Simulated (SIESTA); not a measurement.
The system is SnTe.

```
Te Sn
1.0
     0.00000    3.15085    3.15085
     3.15085    0.00000    3.15085
     3.15085    3.15085    0.00000
Te Sn
1 1
Direct
  0.50000 0.50000 0.50000
  0.00000 0.00000 0.00000
```

- Program: SIESTA 5.4.2
- Task: relaxation of cell and atoms
- Functional: BLYP
- Potentials or basis: PseudoDojo 0.4 standard (PBE files)
- Basis: DZP (energy shift 0.003 Ry; two zetas on semicore shells)
- Grid cutoff: 500 Ry
- Energy shift: 0.003 Ry
- k mesh: 7 × 7 × 7
- Occupations: fermi-dirac, width 0.05 eV
- Spin: no spin polarisation

At the start: pressure 6.6 GPa; volume 31.28 Å³/atom.

Q: How do energy, volume and symmetry change on relaxing?

A: Over 5 steps the energy falls by 89.7 meV/atom and the volume is 36.33 Å³/atom (+16.1 %); space group Fm-3m (No. 225, to 0.05 Å).

Step by step:
```tsv
step	energy change (eV)	largest force (eV/Å)	pressure (GPa)	volume (Å³)
1	0.0000	0.0000	6.65	62.56
2	-0.0161	0.0000	6.26	62.96
3	-0.1729	0.0000	1.00	70.47
4	-0.1793	0.0000	0.13	72.36
5	-0.1794	0.0000	0.02	72.66
```

Final structure:
```cif
data_structure
_symmetry_space_group_name_H-M 'P 1'
_symmetry_Int_Tables_number 1
_cell_length_a 4.6840
_cell_length_b 4.6840
_cell_length_c 4.6840
_cell_angle_alpha 59.999
_cell_angle_beta 59.999
_cell_angle_gamma 59.999
_cell_volume 72.66
loop_
_atom_site_label
_atom_site_type_symbol
_atom_site_fract_x
_atom_site_fract_y
_atom_site_fract_z
_atom_site_occupancy
Te1 Te 0.50000 0.50000 0.50000 1
Sn1 Sn 0.00000 0.00000 0.00000 1
```

Caveat: the volume moved by over 15 %; the potentials were made for another functional, which shifts forces and pressure; the volume moved by +16 % from the deposited cell, more than functionals usually miss; the basis of atomic orbitals isn't converged, which shifts pressures, moduli and gaps.

Timing: the BLYP cell relaxation behind this (2 atoms in its input) took 84 s of wall time on one thread of Arm Neoverse V2. Command: `siesta SnTe.fdf > SnTe.out 2>&1`. The host was shared, so the time is rough.
